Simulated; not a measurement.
# HfRu under pressure

The calculation used an electronic-structure code, DFT PBEsol, scalar-relativistic, plane waves, PAW. Cutoff 420 eV, 14×14×14 k-points (Γ-centred), Fermi-Dirac smearing of 0.15 eV. No spin polarisation. Phonons by linear response, acoustic sum rule imposed.

The cell, relaxed at this level:
```
CELL_PARAMETERS angstrom
3.20895 0.00000 0.00000
0.00000 3.20895 0.00000
0.00000 0.00000 3.20895
ATOMIC_POSITIONS crystal
Hf 0.00000 0.00000 0.00000
Ru 0.50000 0.50000 0.50000
```

In a metal, frequencies and elastic constants depend on the k mesh and the smearing, soft modes and shear constants most. Spin–orbit coupling is left out, which can shift energies with elements as heavy as these.

Optical modes at Γ (cm⁻¹) at zero pressure: 170.

Under hydrostatic pressure the same modes lie at 209 cm⁻¹. What is the pressure, and how much has the cell shrunk?

Results:

25 GPa; the volume is 9.2 % smaller.

Timing: of two timed runs behind this (PBEsol phonon), the shorter took 67 s of wall time and the longer 74 s, on one thread of Arm Neoverse V2. The hosts were shared, so the times are rough. The program was a development build.
